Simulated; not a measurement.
# Bi₂Pd as a strained film

These are results of an electronic-structure code, DFT PBEsol, scalar-relativistic, plane waves, PAW, not measurements. (420 eV cutoff, 10×10×4 k-mesh, Gaussian smearing of 0.10 eV, no spin polarisation)

Reference structure (relaxed):

```
CELL_PARAMETERS angstrom
3.35990 0.00000 0.00000
0.00000 3.35990 0.00000
0.00000 0.00000 12.79986
ATOMIC_POSITIONS crystal
Bi 0.00000 0.00000 0.36303
Bi 0.50000 0.50000 0.13697
Bi 0.50000 0.50000 0.86303
Bi 0.00000 0.00000 0.63697
Pd 0.00000 0.00000 0.00000
Pd 0.50000 0.50000 0.50000
```

The a-b plane is strained alike in both directions, as on a substrate, while c and the atoms relax within the symmetry that the strain leaves. Stress is positive in compression; energies are free energies at the smearing used, per atom. In a metal the modulus and the response of c depend on the k mesh and the smearing, and in simple metals such as Al they can be off by tens of per cent.

Spin–orbit coupling is left out, which can shift energies with elements as heavy as these.

| strain (%) | c (Å) | σ in plane (GPa) | ΔE (meV/atom) |
| --- | --- | --- | --- |
| -4.5 | 13.5550 | 5.40 | 36.77 |
| -3.0 | 13.2720 | 3.56 | 16.29 |
| -1.5 | 13.0322 | 1.75 | 4.31 |
| +0.0 | 12.7999 | 0.08 | 0.00 |
| +1.5 | 12.5649 | -1.50 | 2.82 |
| +3.0 | 12.3729 | -3.10 | 13.26 |
| +4.5 | 12.1400 | -4.09 | 29.56 |

Q: Get the biaxial modulus twice, from the stresses and from the energies of the innermost pair.

A: From stress: M = −Δσ/Δε = (1.75 − (-1.50)) / 0.030 = 108 GPa. Two in-plane directions each store σε/2, so the energy density is Mε²: M = (mean ΔE)/(V ε²) = 3.57 meV / (24.083 Å³ × 0.015²) × 0.16022 GPa Å³/meV = 105 GPa. The two differ by 3 %: energies of a few meV carry noise.

Q: How well does Mε², with M from the stresses, predict the outermost points?

A: 33.0 meV predicted against 36.8 computed at -4.5 %; 33.0 meV predicted against 29.6 computed at +4.5 %. Compression costs more than stretching, the usual sign of bonds that stiffen as they shorten.

Q: How does c respond, and up to what thickness can a film with 1 % or 2 % misfit stay coherent on a thick substrate?

A: c answers with ε_c = −1.22 ε. In an isotropic solid that ratio is 2ν/(1 − ν), so ν = r/(2 + r) = 0.38. A film of thickness h stores Mε²h per area, 10.8 mJ/m² per nm at 1 %. The Matthews–Blakeslee balance for pure edge misfit dislocations, h = b/(8πf(1 + ν)) × (ln(h/b) + 1), with b taken as the in-plane vector a = 3.36 Å, solved by iteration, gives 3.1 nm at f = 1 % and 1.0 nm at 2 %. This is an isotropic estimate in which the moduli cancel; the real Burgers vector, glide system, anisotropy and slow kinetics can shift it by a factor of a few, mostly upward.

Wall-clock times with 6 atoms in the input, where recorded: PBEsol single point, 23 s on one thread of Arm Neoverse V1; PBEsol cell relaxation (6 runs), 2 to 2.7 min each on one thread of Arm Neoverse V2. Launch command: `dft run input.yaml --threads 1 --pin off --max-ram 2560MiB --backend cpu --events-out ev --progress --plain --runs-dir out`. Each time covers all that its run computed. The hosts were shared, and the program was a development build.
